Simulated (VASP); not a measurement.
HgPt under changes of volume

One of the cells (17.219 Å³/atom); the others are scaled copies at fixed shape and fractional positions:

```
Hg Pt
1.0
     2.99068    0.00000    0.00000
     0.00000    2.99068    0.00000
     0.00000    0.00000    3.85033
Hg Pt
1 1
Cartesian
  0.0000 0.0000 0.0000
  1.4953 1.4953 1.9252
```

```yaml
Program: VASP 6.6.1
Functional: PBE
Potentials_or_basis: VASP PAW PBE potentials, release 64 (Hg, Pt)
Cutoff: 520 eV
k_mesh: 9 × 9 × 7
Occupations: fermi-dirac, width 0.05 eV
Spin: no spin polarisation
```

```tsv
volume (Å³/atom)	energy over the lowest point (meV/atom)	pressure (GPa)
15.868	?	?
16.206	124.49	23.2
16.544	80.99	17.9
17.219	24.12	9.2
17.557	8.45	5.5
17.894	0.00	2.3
```

Q: What does the run at 15.868 Å³/atom give?

A: Energy over the lowest point 179.83 meV/atom; pressure 29.2 GPa.

Worked out: A Birch-Murnaghan fit of order 3 (a polynomial in V^(-2/3)) to the other rows has its minimum at 18.18 Å³/atom, just outside them, with B0 = V·E''(V) = 147 GPa and B' = 5.6 at fixed shape and positions, which overstates the stiffness. It gives 179.79 meV/atom at 15.868 Å³/atom, against the run's 179.83, and -dE/dV = 29.2 GPa, against 29.2.

Energies are extrapolated to zero smearing.

Run times: 6 timed runs behind this (PBE equation of state; inputs of 2 atoms) took 20 to 33 s of wall time each (median 28 s), on one MPI rank of Intel Xeon Platinum 8488C (Sapphire Rapids). Launch command: `mpirun -np 1 vasp_std > vasp.out`. The hosts were shared with other jobs.
